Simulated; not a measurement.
Relax this structure to zero stress and force, keeping its symmetry:

```
Ti H
1.0
     0.00000    2.21137    2.21137
     2.21137    0.00000    2.21137
     2.21137    2.21137    0.00000
Ti H
1 2
Direct
  0.00000 0.00000 0.00000
  0.25000 0.25000 0.25000
  0.75000 0.75000 0.75000
```

Level of theory: DFT PBE+D3(BJ), scalar-relativistic, plane waves, PAW.

Settings: cutoff 420 eV, Γ-centred mesh 16×16×16 on the computed 3-atom cell, Gaussian smearing of 0.10 eV; no spin polarisation.

**Question.** What does it relax to?

**Answer.** The volume decreases by 0.32 Å³/atom to 6.89 Å³/atom, and the energy falls by 6.6 meV/atom. Final structure:
```cif
data_structure
_symmetry_space_group_name_H-M 'Fm-3m'
_symmetry_Int_Tables_number 225
_cell_length_a 4.3564
_cell_length_b 4.3564
_cell_length_c 4.3564
_cell_angle_alpha 90.000
_cell_angle_beta 90.000
_cell_angle_gamma 90.000
_cell_volume 82.68
loop_
_atom_site_label
_atom_site_type_symbol
_atom_site_symmetry_multiplicity
_atom_site_Wyckoff_symbol
_atom_site_fract_x
_atom_site_fract_y
_atom_site_fract_z
_atom_site_occupancy
Ti1 Ti 4 a 0.00000 0.00000 0.00000 1
H1 H 8 c 0.25000 0.75000 0.75000 1
```

Cost: 1 run of about 0.23 core-minutes, on Arm Neoverse V1 (shared hosts).